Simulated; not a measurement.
Input of a run:

The input input.yaml:

```yaml
crystal:
  lattice:
    - [2.1583991894, 1.246152353, 8.2915284248]
    - [-2.1583991894, 1.246152353, 8.2915284248]
    - [0.0, -2.492304706, 8.2915284248]
  atoms:
    - { symbol: Bi, position: [0.607435, 0.607435, 0.607435] }
    - { symbol: Te, position: [0.19482, 0.19482, 0.19482] }
    - { symbol: Te, position: [0.022723, 0.022723, 0.022723] }
    - { symbol: Te, position: [0.776523, 0.776523, 0.776523] }
hamiltonian:
  xc: pbesol
  pseudopotentials: { kind: paw }
kpoints:
  mp_grid: { grid: [7, 7, 7] }
scf:
  occupations: { method: fermi_dirac, width: 0.05 }
output:
  forces: true
  stress: true
  eigenvalues: true
relax:
  f_tol: 0.01
  max_steps: 40
  cell: { stress_tol: 0.05, p_target: 10.0 }
```

Potentials or basis: built-in PAW.

Command:

```console
$ dft run input.yaml --threads 2 --pin off --max-ram 5632MiB --backend cpu --events-out ev --progress --plain --runs-dir out
```

**Question.** Predict the band gap on the k mesh.

**Answer.** None (metal or under the smearing width).

**Question.** What does it give for the relaxed cell?

**Answer.** a = 9.283 Å, b = 9.283 Å, c = 9.283 Å, α = 22.54°, β = 22.54°, γ = 22.54°.

**Question.** What does it give for the relaxed volume?

**Answer.** 25.78 Å³/atom.

Step by step:
```tsv
step	energy change (eV)	largest force (eV/Å)	volume (Å³)
1	0.0000	0.0813	133.81
2	0.1479	0.2720	115.53
3	0.4792	0.0883	107.00
4	0.4792	0.0859	105.12
5	0.4996	0.0593	104.56
6	0.5010	0.0075	104.52
7	0.5396	0.0834	103.86
8	0.5424	0.0744	103.81
9	0.5970	0.0186	102.91
10	0.5782	0.0088	103.21
11	0.5802	0.0152	103.18
12	0.5841	0.0008	103.11
13	0.5866	0.0009	103.11
```

Caveat: the volume moved by over 15 %; the plane-wave basis is chosen anew once the cell has moved, so the energies of steps on either side of that aren't comparable; spin-orbit coupling is left out, which moves the levels of the heavy elements; the PAW data sets come from PBE, with cores solved anew for the run's functional, which leaves a small shift of forces and pressure.

Cost: the PBEsol cell relaxation behind this (4 atoms in its input) took 2.9 min of wall time on 2 threads of Intel Xeon Platinum 8375C (Ice Lake), with a peak memory of 0.54 GiB. The host was shared, so the time is rough. The program was a development build.
